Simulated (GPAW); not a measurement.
Crystal: MgAl2C2.

```
Al Mg C
1.0
     3.37700    0.00000    0.00000
    -1.68850    2.92457    0.00000
     0.00000    0.00000    5.81700
Al Mg C
2 1 2
Direct
  0.66667 0.33333 0.62270
  0.33333 0.66667 0.37730
  0.00000 0.00000 0.00000
  0.66667 0.33333 0.26540
  0.33333 0.66667 0.73460
```

Program: GPAW 26.7.0. Alike in all runs: task band structure; no spin polarisation; cell as given; k mesh 7 × 7 × 4; cutoff (eV) 800; smearing fermi-dirac 0.05 eV.

Question: Order these runs on this cell by their pressure, lowest first.
A. level LDA; potentials or basis the program's PAW data sets (release 1.2.1) made for this functional, pw
B. level BLYP; potentials or basis PAW data sets generated in the run's folder for this functional, pw; eigensolver davidson
C. level PBEsol; potentials or basis PAW data sets generated in the run's folder for this functional, pw

Answer: A (-3.2 GPa), C (1.1 GPa), B (5.2 GPa).

Not every run made on this cell is shown here.

Wall-clock times with 5 atoms in the input: PBEsol band structure, 1.7 min; BLYP band structure, 1.8 min; LDA band structure, 1.8 min. They ran on one thread of AMD EPYC 7R43 (Zen 3). This isn't a like-for-like benchmark. The hosts were shared, so the times are rough.
